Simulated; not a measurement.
# Equilibrium volume of ZrIr by functional

```cif
data_structure
_symmetry_space_group_name_H-M 'Pm-3m'
_symmetry_Int_Tables_number 221
_cell_length_a 3.3180
_cell_length_b 3.3180
_cell_length_c 3.3180
_cell_angle_alpha 90.000
_cell_angle_beta 90.000
_cell_angle_gamma 90.000
_cell_volume 36.53
loop_
_atom_site_label
_atom_site_type_symbol
_atom_site_symmetry_multiplicity
_atom_site_Wyckoff_symbol
_atom_site_fract_x
_atom_site_fract_y
_atom_site_fract_z
_atom_site_occupancy
Zr1 Zr 1 b 0.50000 0.50000 0.50000 1
Ir1 Ir 1 a 0.00000 0.00000 0.00000 1
```

The runs use the primitive cell with vectors (3.318, 0.000, 0.000), (0.000, 3.318, 0.000), (0.000, 0.000, 3.318) Å, to which the k mesh refers.

The cell is COD entry 1523583, as deposited and not checked against the literature; nothing was relaxed.

Spin polarisation is left out, and whether a magnetic state lies lower isn't shown here.

No spin–orbit coupling, which matters for the heavy atoms here.

All-electron LAPW, scalar-relativistic.

Settings: a Γ-centred 10×10×10 k mesh, Fermi–Dirac smearing of 0.05 eV, basis error target 0.25 meV/atom, no spin polarisation.

With PBE, a Birch–Murnaghan fit over five volumes gives V0 = 18.05 Å³/atom, B0 = 190.2 GPa and B0′ = 4.36. At the listed cell (18.26 Å³/atom) the functionals give these pressures:

```
functional  P (GPa)
       PBE    -2.16
       LDA   -12.46
    PBEsol    -8.60
    r²SCAN    -4.35
```

Q: Taking the stiffness at this cell, B = B0 + B0′P = 180.8 GPa, to hold for all functionals, estimate each one's zero-pressure volume for this shape.

A: Murnaghan's form from the cell, V0 = V (1 − B0′P/B)^(−1/B0′), gives LDA 17.20, PBEsol 17.49, r²SCAN 17.85 Å³/atom, against 18.05 for PBE; in length, LDA -1.6 %, PBEsol -1.0 %, r²SCAN -0.4 % from PBE. Each functional's own stiffness differs, by 20 to 30 % at times, and the shifts of volume are uncertain by as much.

Q: A second r²SCAN run at V/V(cell) = 1.04 gives -10.92 GPa. Use both r²SCAN points to improve its estimate.

A: The mean modulus over that step is −ΔP/Δln V = 168 GPa. A Murnaghan curve with the same B0′ through both points has B0 = 201 GPa and V0 = 17.85 Å³/atom, which confirms the first estimate of 17.85.

Run times: 9 timed runs behind this (inputs of 2 atoms) took 28 to 51 s of wall time each (median 41 s), on one thread of Arm Neoverse V1 (where recorded). Launch command of the longest: `dft run input.yaml --threads 1 --pin off --max-ram 2048MiB --backend cpu --events-out ev --progress --plain --runs-dir out`. Some hosts were shared, so the times are rough. The program was a development build.
